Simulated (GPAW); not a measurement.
A run of GPAW 26.7.0 is set up as follows.

File run.py:

```python
from ase.filters import FrechetCellFilter
from ase.io import write
from ase.optimize import FIRE
from ase.spacegroup import crystal
from gpaw import GPAW, PW, setup_paths

setup_paths.insert(0, '.')

# Ru 2c
atoms = crystal(['Ru'],
                basis=[[0.6666666667, 0.3333333333, 0.75]],
                spacegroup=194, setting=1,  # P6_3/mmc
                cellpar=[2.7058, 2.7058, 4.2819, 90.0, 90.0, 120.0],
                primitive_cell=True)

calc = GPAW(mode=PW(600),
            xc='GGA_X_OPTX+GGA_C_LYP',
            kpts={'size': (8, 8, 5), 'gamma': True},
            occupations={'name': 'fermi-dirac', 'width': 0.05},
            nbands=29,
            convergence={'density': 1e-06, 'energy': 1e-06, 'eigenstates': 1e-10},
            eigensolver='davidson',
            maxiter=150,
            txt='gpaw.txt')
atoms.calc = calc
opt = FIRE(FrechetCellFilter(atoms), trajectory='relax.traj', logfile='-')
done = opt.run(fmax=0.02, steps=60)
calc.write('gs.gpw')
write('result.traj', atoms)
print('Converged:', done)
print('Cell:', atoms.cell.cellpar().round(4))
print('Volume:', round(atoms.get_volume(), 4))
print(atoms.get_scaled_positions().round(5))
```

Potentials or basis: PAW data sets generated in the run's folder for this functional, pw.

Command:

```console
$ gpaw-setup -f GGA_X_OPTX+GGA_C_LYP Ru
$ OMP_NUM_THREADS=1 python run.py
```

**Question.** Estimate the relaxed cell.

**Answer.** a = 2.700 Å, b = 2.700 Å, c = 4.269 Å, α = 90.00°, β = 90.00°, γ = 120.00°.

**Question.** Predict the space group after relaxing (to 0.05 Å).

**Answer.** P6_3/mmc (No. 194).

Final structure:
```xyz
2
Lattice="2.7005 0.0000 0.0000 -1.3502 2.3387 0.0000 0.0000 0.0000 4.2691" Properties=species:S:1:pos:R:3 pbc="T T T"
Ru    1.3502    0.7796    3.2018
Ru    0.0000    1.5591    1.0673
```

Caveat: the real-space grid changes only in steps as the cell moves.

The OLYP cell relaxation behind this (2 atoms in its input) took 39 s of wall time on one thread of Intel Xeon Platinum 8259CL (Skylake/Cascade Lake). The host was shared, so the time is rough.
